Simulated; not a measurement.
**Does relaxation matter for the field gradients of HgTe?**

Start: a Materials Project structure (computed, not necessarily an observed phase), atoms as given.

Space group P3_121 (No. 152); a = 4.6554, c = 10.4232 Å, γ = 120.00°.

| site | Wyckoff | site symmetry | x | y | z |
| --- | --- | --- | --- | --- | --- |
| Hg | 3a | .2. | 0.3161 | 0.3161 | 0.0000 |
| Te | 3b | .2. | 0.4856 | 0.4856 | 0.5000 |

One atom of each set is listed.

All values are calculated (DFT, PBE, plane waves and PAW, scalar-relativistic, 420 eV cutoff, Γ-centred 8×8×4 k-points, Fermi–Dirac smearing 0.01 eV), not measured.

The largest force at the start is 0.14 eV/Å. Relaxing the ions at fixed cell moves them by 0.059 Å at most (atom 2, Hg) and 0.048 Å rms.

```json
{"site": "Hg", "moved (Å)": "0.059", "first shell before": "2 Te at 2.72 Å, angle 168°; also 2 Te at 3.33 Å", "first shell after": "2 Te at 2.75 Å, angle 167°; also 2 Te at 3.28 Å", "V_zz before (10²¹ V/m²)": "-41.7", "η before": "0.09"}
{"site": "Te", "moved (Å)": "0.035", "first shell before": "2 Hg at 2.72 Å, angle 105°; also 2 Hg at 3.33 Å", "first shell after": "2 Hg at 2.75 Å, angle 105°; also 2 Hg at 3.28 Å", "V_zz before (10²¹ V/m²)": "-36.3", "η before": "0.62"}
```

Problem. How do the gradients change?

Solution. 

```tsv
site	V_zz after	η after	change of V_zz
Hg	-38.3	0.11	+3.39
Te	-33.6	0.68	+2.70
```

The largest change of V_zz is on Hg, from -41.7 to -38.3. In per cent, |V_zz| changes by -8 on Hg, -7 on Te (all sites that start above 0.5).

Spin–orbit coupling is left out, which by the program's warning shifts gradients at and beside heavy atoms such as Hg by some per cent, and by up to a factor of two.

Of two timed runs behind this (inputs of 6 atoms), the shorter took 48 s of wall time and the longer 2.1 min, on one thread of Arm Neoverse V2. Launch command: `dft run input.yaml --threads 1 --pin off --max-ram 3072MiB --backend cpu --events-out ev --progress --plain --runs-dir out`. The hosts were shared with other jobs. The program was a development build.
